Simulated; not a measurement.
# AgPd: equation of state with LDA

AgPd:

```
Ag Pd
1.0
     1.41194    0.81519    4.63436
    -1.41194    0.81519    4.63436
     0.00000   -1.63037    4.63436
Ag Pd
1 1
Direct
  0.00000 0.00000 0.00000
  0.50000 0.50000 0.50000
```

The cell comes from a database or a generator and needn't be the stable form of this composition.

```json
{
 "Program": "unnamed code",
 "Task": "equation of state",
 "Functional": "LDA",
 "Potentials or basis": "all-electron LAPW, scalar-relativistic",
 "Basis error allowed": "0.001 eV/atom",
 "k mesh": "11 × 11 × 11",
 "Occupations": "fermi-dirac, width 0.05 eV",
 "Spin": "no spin polarisation"
}
```

```json
{
  "Equilibrium volume": "14.96 Å³/atom (rough: see the caveat)",
  "Bulk modulus at fixed shape and positions": "182 GPa (rough)"
}
```

Energy against volume, from the lowest point:
| volume (Å³/atom) | energy (meV/atom) |
| --- | --- |
| 15.042 | 0.00 |
| 15.362 | 5.44 |
| 15.682 | 17.40 |
| 16.002 | 35.03 |
| 16.322 | 57.57 |
| 16.642 | 84.36 |
| 16.963 | 114.82 |

All runs of the series together: 6.4 min on 1 thread of Intel(R) Xeon(R) Processor @ 2.70GHz, on a shared host.

Caveat: the minimum lies near or beyond the end of the volumes run; the cell was scaled at fixed shape and fractional positions, which overstates the stiffness of a crystal with free parameters, most of all of layers and chains.
